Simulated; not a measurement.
Runs of the program on SrCl2. The structure is cubic, space group Fm-3m (No. 225). The conventional cell has a = 6.977 Å, b = 6.977 Å, c = 6.977 Å, α = 90.00°, β = 90.00°, γ = 90.00°. Around Sr (site symmetry m-3m) lie 8 Cl at 3.02 Å. Cl (site symmetry -43m) is surrounded by 4 Sr at 3.02 Å.

```tsv
task	level	potentials or basis	cutoff (eV)	smearing	basis error allowed	gap on the mesh (eV)	pressure (GPa)	V0 of scaled cells (Å³/atom)	B0 (GPa)
band structure	PBEsol	all-electron LAPW, scalar-relativistic	143	fermi-dirac 0.05 eV	0.002 eV/atom	5.18	-1.1	-	-
single point	PBE	all-electron LAPW, scalar-relativistic	156	fermi-dirac 0.05 eV	0.001 eV/atom	5.38	(a)	-	-
equation of state	PBEsol	all-electron LAPW, scalar-relativistic	-	fermi-dirac 0.05 eV	0.002 eV/atom	-	-	27.47	38
dielectric tensor	PBE	all-electron PAW datasets made for the crystal	250	fixed	-	5.38	-	-	-
phonons	PBE	all-electron LAPW, scalar-relativistic	153	fermi-dirac 0.05 eV	0.002 eV/atom	5.38	-	-	-
equation of state	r2SCAN	all-electron LAPW, scalar-relativistic	-	fermi-dirac 0.05 eV	0.002 eV/atom	-	-	28.51	(b)
band structure	LDA	all-electron LAPW, scalar-relativistic	143	fermi-dirac 0.05 eV	0.002 eV/atom	4.92	-2.8	-	-
equation of state	PBE	all-electron LAPW, scalar-relativistic	-	fermi-dirac 0.05 eV	0.001 eV/atom	-	-	29.09	34
```

Alike in all rows: no spin polarisation; cell as given; k mesh 7 × 7 × 7.

Q: Fill in the values left out.

A: (a) 1.0; (b) 37.

Caveats: an odd mesh through Γ misses points on the zone boundary, where band edges often lie (some runs).

A k mesh can miss the band edges, and the runs leave out spin-orbit coupling on Sr.

Not every run made on this cell is shown here.

Run times: 8 timed runs behind this needed 3 to 29 s of wall time each (median 23 s), on 2 threads of various Arm Neoverse and Intel Xeon processors. Of these: PBE single point (3 atoms), 3 s; PBEsol band structure (3 atoms), 4.7 s; LDA band structure (3 atoms), 4.8 s; PBE equation of state (3 atoms), 23 s; PBE phonon run, 25 s; r2SCAN equation of state (3 atoms), 29 s. This isn't a like-for-like benchmark. The hosts were shared with other jobs. The program was a development build.
